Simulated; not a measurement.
## TiPd2 under changes of volume

One of the cells (15.687 Å³/atom); the others are scaled copies at fixed shape and fractional positions:

```xyz
3
Lattice="-1.6374 1.6374 4.3882 1.6374 -1.6374 4.3882 1.6374 1.6374 -4.3882" Properties=species:S:1:pos:R:3 pbc="T T T"
Pd    0.0000    0.0000    3.0115
Pd    0.0000    0.0000    5.7650
Ti    0.0000    0.0000    0.0000
```

The cell comes from a database or a generator and needn't be the stable form of this composition.

| Quantity | Value |
| --- | --- |
| Program | unnamed code |
| Functional | LDA |
| Potentials or basis | built-in PAW |
| Cutoff | 420 eV (not typed: the program's choice for these potentials) |
| k mesh | 11 × 11 × 11 |
| Occupations | fermi-dirac, width 0.05 eV |
| Spin | no spin polarisation |

```tsv
volume (Å³/atom)	energy over the lowest point (meV/atom)	pressure (GPa)	largest force (eV/Å)
14.746	0.00	-3.3	0.028
15.059	?	?	?
15.373	27.35	-10.3	0.092
15.687	50.54	-13.2	0.146
16.001	79.08	-15.8	0.198
16.314	112.33	-18.1	0.246
16.628	149.69	-20.0	0.292
```

Q: What does the run at 15.059 Å³/atom give?

A: Energy over the lowest point 10.23 meV/atom; pressure -7.0 GPa; largest force 0.033 eV/Å.

Worked out: A Birch-Murnaghan fit of order 3 (a polynomial in V^(-2/3)) to the other rows has its minimum at 14.50 Å³/atom, just outside them, with B0 = V·E''(V) = 204 GPa and B' = 4.8 at fixed shape and positions, which overstates the stiffness. It gives 10.21 meV/atom at 15.059 Å³/atom, against the run's 10.23, and -dE/dV = -7.1 GPa, against -7.0.

Energies are extrapolated to zero smearing.

Caveats: the PAW data sets come from PBE, with cores solved anew for the run's functional, which leaves a small shift of forces and pressure.

Timing: 7 timed runs behind this (LDA single point; inputs of 3 atoms) took 2.5 to 4.1 s of wall time each (median 2.8 s), on 2 threads of AMD EPYC 7R43 (Zen 3). Launch command: `dft run input.yaml --threads 2 --pin off --max-ram 5632MiB --backend cpu --events-out ev --progress --plain --runs-dir out`. The hosts were shared with other jobs. The program was a development build.
